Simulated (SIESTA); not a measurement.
Set up this calculation in SIESTA 5.4.2, as an ASE script.

* Task: band structure
* Functional: PBE
* Potentials or basis: PseudoDojo 0.4 standard (PBE files)
* Basis: TZP (energy shift 0.002 Ry; radii capped at 9.5 bohr)
* Grid cutoff: 800 Ry
* Energy shift: 0.002 Ry
* k mesh: 8 × 8 × 4
* Occupations: fermi-dirac, width 0.05 eV
* Spin: no spin polarisation

GaP:

```xyz
4
Lattice="3.8417 0.0000 0.0000 -1.9209 3.3270 0.0000 0.0000 0.0000 6.3329" Properties=species:S:1:pos:R:3 pbc="T T T"
Ga    0.0000    2.2180    0.0003
Ga    1.9209    1.1090    3.1668
P     0.0000    2.2180    2.3682
P     1.9209    1.1090    5.5346
```

Measurements of this composition are mostly on another form, of space group No. 216.

These files were run (other wordings do the same):

run.py

```python
from ase import Atoms
from ase.calculators.siesta import Siesta
from ase.units import Ry, GPa

atoms = Atoms(
    ['Ga', 'Ga', 'P', 'P'],
    cell=[
        [3.8417188846, 0.0, 0.0],
        [-1.9208594423, 3.3270261483, 0.0],
        [0.0, 0.0, 6.33293273],
    ],
    scaled_positions=[
        [0.3333333333, 0.6666666667, 5.449e-05],
        [0.6666666667, 0.3333333333, 0.50005449],
        [0.3333333333, 0.6666666667, 0.37394551],
        [0.6666666667, 0.3333333333, 0.87394551],
    ],
    pbc=True,
)

fdf = {
    'SCFMustConverge': False,
    'OccupationFunction': 'FD',
    'ElectronicTemperature': '0.05 eV',
    'MaxSCFIterations': '120',
    'SCF.Mixer.Method': 'Pulay',
    'SCF.Mixer.Weight': '0.25',
    'SCF.Mixer.History': '8',
    'SCF.DM.Tolerance': '5.0e-05',
    'SCF.H.Tolerance': '1.0e-03 eV',
    'WriteForces': 'true',
    'Charge.Mulliken': 'end',
    'BandLinesScale': 'ReciprocalLatticeVectors',
    'BandLines': ['  1    0.000000   0.000000   0.000000  \\Gamma', ' 11    0.500000   0.000000   0.000000  M', '  7    0.333333   0.333333   0.000000  K', ' 13    0.000000   0.000000   0.000000  \\Gamma', '  6    0.000000   0.000000   0.500000  A', ' 11    0.500000   0.000000   0.500000  L', '  7    0.333333   0.333333   0.500000  H', ' 13    0.000000   0.000000   0.500000  A', '  1    0.500000   0.000000   0.500000  L', '  6    0.500000   0.000000   0.000000  M', '  1    0.333333   0.333333   0.000000  K', '  6    0.333333   0.333333   0.500000  H'],
    'PAO.Basis': ['Ga.1 4', 'n=4 0 3', '  6.858 0.000 0.000', 'n=4 1 3', '  9.500 0.000 0.000', 'n=3 2 1', '  3.752', 'n=4 2 1', '  9.500'],
}
calc = Siesta(
    label="GaP",
    command="siesta < PREFIX.fdf > PREFIX.out",
    pseudo_path="pseudos",
    pseudo_qualifier="",
    xc=('GGA', 'PBE'),
    basis_set="TZP",
    mesh_cutoff=800 * Ry,
    energy_shift=0.002 * Ry,
    kpts=[8, 8, 4],
    spin="non-polarized",
    fdf_arguments=fdf,
)
atoms.calc = calc

print(f"energy = {atoms.get_potential_energy():.6f} eV")
free = atoms.get_potential_energy(force_consistent=True)
print(f"free energy = {free:.6f} eV")
print("forces (eV/A):")
print(atoms.get_forces(apply_constraint=False).round(6))
print("stress (GPa, Voigt order, tension positive):", (atoms.get_stress() / GPa).round(4))
```

Potentials or basis: PseudoDojo 0.4 standard (PBE files), TZP (energy shift 0.002 Ry; radii capped at 9.5 bohr).

Run with:

```console
$ python run.py
```

Results of the run:

| Item | Value |
| --- | --- |
| Pressure | 3.4 GPa |
| Largest force | 0.012 eV/Å |
| Band gap on the k mesh | 1.31 eV, direct |
| Band gap along the path | 1.31 eV, direct |

Caveat: semicore shells carry a single zeta, which can move pressures by several GPa and volumes by a few percent; the basis of atomic orbitals isn't converged, which shifts pressures, moduli and gaps.

Wall time 3.6 min on 1 thread of Arm Neoverse V1, on a shared host, peak memory 0.65 GiB.
